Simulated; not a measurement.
The system is CuPd.

```
Pd Cu
1.0
     1.35458    0.78207    4.21895
    -1.35458    0.78207    4.21895
     0.00000   -1.56413    4.21895
Pd Cu
1 1
Direct
  0.50000 0.50000 0.50000
  0.00000 0.00000 0.00000
```

The cell comes from a database or a generator and needn't be the stable form of this composition.

Program: an electronic-structure code. Alike in all runs: task band structure; potentials or basis built-in PAW; no spin polarisation; cell as given; k mesh 11 × 11 × 11; smearing fermi-dirac 0.05 eV.

**Question.** Order these runs on this cell by their pressure, lowest first.
A. level PBEsol; cutoff (eV) 420
B. level r2SCAN; cutoff (eV) 500
C. level BLYP; cutoff (eV) 420

**Answer.** A (-4.0 GPa), B (-0.6 GPa), C (14.5 GPa).

Caveats: the PAW data sets come from PBE, with cores solved anew for the run's functional, which leaves a small shift of forces and pressure; the potentials were made for another functional, which shifts forces and pressure (some runs).

Not every run made on this cell is shown here.

Timing: 3 timed runs behind this (inputs of 2 atoms) needed 3.8 to 12 s of wall time each, on 2 threads of various AMD EPYC and Arm Neoverse processors. The hosts were shared with other jobs. The program was a development build.
